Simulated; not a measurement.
# InTe: lattice vibrations and screening

The task, for InTe: find the equilibrium cell, relax to small forces and stress, compute the phonons at Γ and, if it has a gap, its response to an electric field and read the electric field gradients at the nuclei.

Method: DFT PBEsol, scalar-relativistic, plane waves, PAW.

## Step 1: The system as given

Symmetry: I4/mcm, No. 140, tetragonal system. Conventional cell: a = 8.618 Å, b = 8.618 Å, c = 7.201 Å, α = 90.00°, β = 90.00°, γ = 90.00°. In (site symmetry 422) has 2 In at 3.60 Å and 8 Te at 3.64 Å as nearest neighbours. In (site symmetry -42m) is surrounded by 4 Te at 2.83 Å. Te (site symmetry m2m) has 6 In at 2.83 to 3.64 Å as nearest neighbours.

Structure file:

```
CELL_PARAMETERS angstrom
-4.30882 4.30882 3.60054
4.30882 -4.30882 3.60054
4.30882 4.30882 -3.60054
ATOMIC_POSITIONS crystal
In 0.75000 0.75000 0.00000
In 0.25000 0.25000 0.00000
In 0.25000 0.75000 0.50000
In 0.75000 0.25000 0.50000
Te 0.67918 0.17918 0.85835
Te 0.17918 0.32082 0.50000
Te 0.82082 0.67918 0.50000
Te 0.32082 0.82082 0.14165
```

The structure comes from the Materials Project (structure only).

## Step 2: A first look at the start

File input.yaml:

```yaml
crystal:
  lattice:
    - [-4.30882493, 4.30882493, 3.60053975]
    - [4.30882493, -4.30882493, 3.60053975]
    - [4.30882493, 4.30882493, -3.60053975]
  atoms:
    - { symbol: In, position: [0.75, 0.75, 0.0] }
    - { symbol: In, position: [0.25, 0.25, 0.0] }
    - { symbol: In, position: [0.25, 0.75, 0.5] }
    - { symbol: In, position: [0.75, 0.25, 0.5] }
    - { symbol: Te, position: [0.67917624, 0.17917625, 0.85835249] }
    - { symbol: Te, position: [0.17917625, 0.32082375, 0.5] }
    - { symbol: Te, position: [0.82082376, 0.67917624, 0.5] }
    - { symbol: Te, position: [0.32082375, 0.82082376, 0.14164751] }
basis:
  ecutwfc: 420
kpoints:
  mp_grid: { grid: [4, 4, 4] }
hamiltonian:
  xc: pbesol
scf:
  occupations: { method: gaussian, width: 0.1 }
output:
  forces: true
  stress: true
  eigenvalues: true
```

On the command line:

```bash
$ dft run input.yaml --threads 2 --pin off --max-ram 7168MiB --backend cpu --events-out ev --progress --plain --runs-dir out
```

Log (excerpt; [...] marks lines left out):

```text
Warning: RAYON_NUM_THREADS=2 ignored (pool sized by the plan → 2); use --threads N
[...]
Pseudopotentials: kind: paw
Pseudopotential: In, paw, valence charge 13, recommended cutoff 420 eV (normal), In.paw
Pseudopotential: Te, paw, valence charge 16, recommended cutoff 420 eV (normal), Te.paw
Functional definition: PBEsol
[...]
Crystal: 8 atoms, lattice volume = 267.390 Å³
Basis set: ecut = 420 eV, 5233 PW (Γ), exchange–correlation on 96×96×96 points (8 copies of the dense FFT grid, shifted against one another)
Bands: 70, of which v1, the nominal top of the filled ones, is band 58 counted from 1 (57 counted from 0)
Symmetry: 16 space group operations
Space group: I4/mcm (ITA 140), of the structure as read, at distance tolerance 6.4e-5 Å
[...]
Entropy (-TS):   -0.001842 eV (-0.230 meV/atom)
Fermi energy:    7.914648 eV
[...]
--- Forces (eV/Å), atoms counted from 1 ---
  atom   1  In    -0.00000000     0.00000000     0.00000000
  atom   2  In     0.00000000    -0.00000000     0.00000000
  atom   3  In    -0.00000000     0.00000000     0.00000000
  atom   4  In     0.00000000     0.00000000     0.00000000
  atom   5  Te     0.07699562     0.07699562     0.00000000
  atom   6  Te    -0.07699562     0.07699562     0.00000000
  atom   7  Te     0.07699562    -0.07699562     0.00000000
  atom   8  Te    -0.07699562    -0.07699562     0.00000000
[...]
--- Stress (GPa, compression-positive) ---
       -1.544043       0.000000       0.000000
        0.000000      -1.544043       0.000000
        0.000000      -0.000000      -1.696500
  P = ⅓ Tr σ = -1.5949 GPa (-15.949 kbar)
--- Band table (eV; the first three rows and the last of 13) ---
[...]
```

It took 7.2 s on 2 threads of Arm Neoverse V2, shared host; peak memory 0.65 GiB.

The probe gives pressure -1.6 GPa, largest force 0.11 eV/Å, gap on this mesh 0.01 eV. By this gap the next run takes a mesh of 6×6×6.

(Part 1 of 4 ends here.)
